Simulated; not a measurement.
The cell comes from COD entry 1011332, which wasn't checked; take it as a given geometry. It is an old determination, and later ones may differ. The listed cell was then made from it by scaling, straining or moving an atom.

An input for CdCl$_{2}$: DFT, PBEsol, all-electron LAPW, scalar-relativistic.

Command: `dft run input.yaml --threads 1 --pin off --max-ram 4096MiB --backend cpu --events-out ev --progress --plain --runs-dir out` The run took 41 s on 1 thread of Arm Neoverse V1, on a shared host, peak memory 0.46 GiB.

```yaml
crystal:
  lattice:
    - [1.9074605964, 1.1012728888, 5.8192110649]
    - [-1.9074605964, 1.1012728888, 5.8192110649]
    - [0.0, -2.2025457776, 5.8192110649]
  atoms:
    - { symbol: Cd, position: [0.0, 0.0, 0.0] }
    - { symbol: Cl, position: [0.75, 0.75, 0.75] }
    - { symbol: Cl, position: [0.25, 0.25, 0.25] }
kpoints:
  mp_grid: { grid: [8, 8, 8] }
  band_path:
    path:
      - [0.0, 0.0, 0.0]
      - [0.5, 0.5, 0.5]
      - [0.8094568469, 0.1905431531, 0.5]
      - [0.5, -0.1905431531, 0.1905431531]
      - [0.5, 0.0, 0.0]
      - [0.0, 0.0, 0.0]
      - [0.3452715765, -0.3452715765, 0.0]
      - [0.6547284235, 0.0, 0.3452715765]
      - [0.5, 0.0, 0.5]
    npoints: 5
scf:
  occupations: { method: fermi_dirac, width: 0.02 }
hamiltonian:
  xc: pbesol
  pseudopotentials: { kind: all_electron, lapw: { basis_error: 0.001 } }
output:
  forces: true
  stress: true
  eigenvalues: true
```

The results part of the log:

```
SCF 1 converged in 9 iterations: F = -177247.025789 eV  dr2 = 1.47e-8
NSCF: frozen V_eff on 41 k-points
SCF converged after 9 iterations
Free energy (F): -177247.025789 eV
Harris-Foulkes:  -177247.025789 eV  (|F-HF|=2.78e-8)
Internal energy: -177247.025789 eV  (E = F + TS)
E sigma→0 (E₀):  -177247.025789 eV
Fermi energy:    6.498182 eV
--- Per-component energies (eV) ---
  E_band       = -3633.431208
  E_kinetic    = 184595.213988
  E_xc         = -5634.712903
  E_electrostatic = -356207.526874  (all electrons and nuclei)
  E_smearing   = -0.000000  (= −TS)
  E_closure    = 0.000000  (closes the sum)
  E_atoms      = -177238.636511  (free atoms, spherical and without spin; not in F)
  Σ components = -177247.025789   (vs F -177247.025789, Δ=0.00e0)
  Basis errors (estimates in eV, not in F): energy 4.9e-4 per atom: plane waves 4.6e-4 (2.6e-4 summed), levels above the bands 1.3e-183, relativity 4.0e-8, radial functions 2.9e-5, core shells 1.1e-7; eigenvalues (radial functions only) 3.7e-6; not estimated: angular momenta, meshes, grids; target (lapw.basis_error) 1.0e-3; muffin-tin radii Cl 1.176 Å, Cd 1.463 Å
--- Forces (eV/Å), atoms counted from 1 ---
  atom   1  Cd    -0.00000000     0.00000000    -0.00000000
  atom   2  Cl    -0.00000000    -0.00000000    -0.21848733
  atom   3  Cl     0.00000000     0.00000000     0.21848733
  max |Σ_I F_I| component: 4.28e-31 eV/Å
--- Stress (GPa, compression-positive) ---
       -0.389192       0.000000       0.000000
        0.000000      -0.389192      -0.000000
        0.000000      -0.000000      -0.459582
  P = ⅓ Tr σ = -0.4127 GPa (-4.127 kbar)
--- Band table (eV; the first three rows and the last of 65) ---
  k-point 0: bands = ["-239.0671", "-239.0671", "-178.2851", "-178.2851", "-178.2851", "-178.2851", "-178.2648", "-178.2648", "-95.2714", "-56.3871", "-56.3871", "-56.3871", "-9.0395", "-8.2769", "-1.7767", "-1.7767", "-1.6266", "-1.3395", "-1.3395", "1.6079", "4.1388", "4.1388", "4.5400", "4.5840", "4.5840", "8.1511", "10.7879", "13.7486", "13.7486", "15.8851"]
  k-point 1: bands = ["-239.0671", "-239.0671", "-178.2851", "-178.2851", "-178.2851", "-178.2851", "-178.2648", "-178.2648", "-95.2714", "-56.3873", "-56.3871", "-56.3870", "-8.9655", "-8.2819", "-1.7454", "-1.7292", "-1.5768", "-1.3555", "-1.3419", "1.6445", "3.6617", "4.0314", "4.1457", "4.5429", "4.6067", "8.6962", "11.3130", "13.0592", "13.9935", "15.7640"]
  k-point 2: bands = ["-239.0671", "-239.0671", "-178.2851", "-178.2851", "-178.2851", "-178.2851", "-178.2648", "-178.2648", "-95.2713", "-56.3879", "-56.3873", "-56.3870", "-8.7760", "-8.2957", "-1.6896", "-1.6414", "-1.4360", "-1.3896", "-1.3210", "1.6980", "2.9046", "3.4185", "3.7466", "4.4788", "4.4926", "9.5394", "11.9399", "12.9469", "14.4640", "14.9821"]
  k-point 64: bands = ["-239.0671", "-239.0671", "-178.2851", "-178.2851", "-178.2851", "-178.2851", "-178.2648", "-178.2648", "-95.2714", "-56.3871", "-56.3871", "-56.3871", "-8.8500", "-8.5092", "-1.7727", "-1.7727", "-1.5600", "-1.3390", "-1.3390", "2.2210", "3.3255", "3.9991", "3.9991", "4.7140", "4.7140", "9.3320", "10.8604", "14.0724", "14.0724", "15.5723"]
```
